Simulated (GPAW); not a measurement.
## Sc3InC in GPAW: convergence with k mesh

Sc3InC:

```xyz
5
Lattice="4.5506 0.0000 0.0000 0.0000 4.5506 0.0000 0.0000 0.0000 4.5506" Properties=species:S:1:pos:R:3 pbc="T T T"
In    0.0000    0.0000    0.0000
Sc    2.2753    2.2753    0.0000
Sc    0.0000    2.2753    2.2753
Sc    2.2753    0.0000    2.2753
C     2.2753    2.2753    2.2753
```

The cell comes from a database or a generator and needn't be the stable form of this composition.

* Program: GPAW 26.7.0
* Task: convergence study
* Functional: PBE
* Potentials or basis: GPAW PAW data sets (gpaw-data 1.2.1)
* Cutoff: 800 eV
* Basis: pw
* k mesh: 2 × 2 × 2
* Occupations: fermi-dirac, width 0.05 eV
* Spin: no spin polarisation

These are the settings of the first run; the series varies k mesh, with any setting tied to it.

Hardware: 1 thread of Intel(R) Xeon(R) 6975P-C (Granite Rapids), with other jobs on the host.

Problem. The values tried are 2 × 2 × 2, 3 × 3 × 3, 4 × 4 × 4, 5 × 5 × 5, 7 × 7 × 7, 8 × 8 × 8, loosest first. From which on does the pressure stay within 0.1 GPa of the tightest run that finished?

Solution. From 3 × 3 × 3 on.

| k mesh | energy less the tightest run, at zero smearing (meV/atom) | pressure (GPa) | SCF cycles | CPU time (s) | peak memory (GiB) |
| --- | --- | --- | --- | --- | --- |
| 2 × 2 × 2 | 87.81 | 0.39 | 12 | 12 | 0.23 |
| 3 × 3 × 3 | 2.09 | -0.14 | 12 | 12 | 0.23 |
| 4 × 4 × 4 | 2.63 | -0.15 | 14 | 28 | 0.25 |
| 5 × 5 × 5 | 1.50 | -0.15 | 18 | 32 | 0.25 |
| 7 × 7 × 7 | 0.08 | -0.16 | 16 | 51 | 0.29 |
| 8 × 8 × 8 | 0.00 | -0.16 | 16 | 97 | 0.36 |

Against the tightest run, the energy stays within 1 meV/atom from 7 × 7 × 7 on. Meshes of other sizes hit other points, so gaps and Fermi surfaces needn't settle smoothly. The tightest run that finished is the yardstick and may itself not be fully converged.
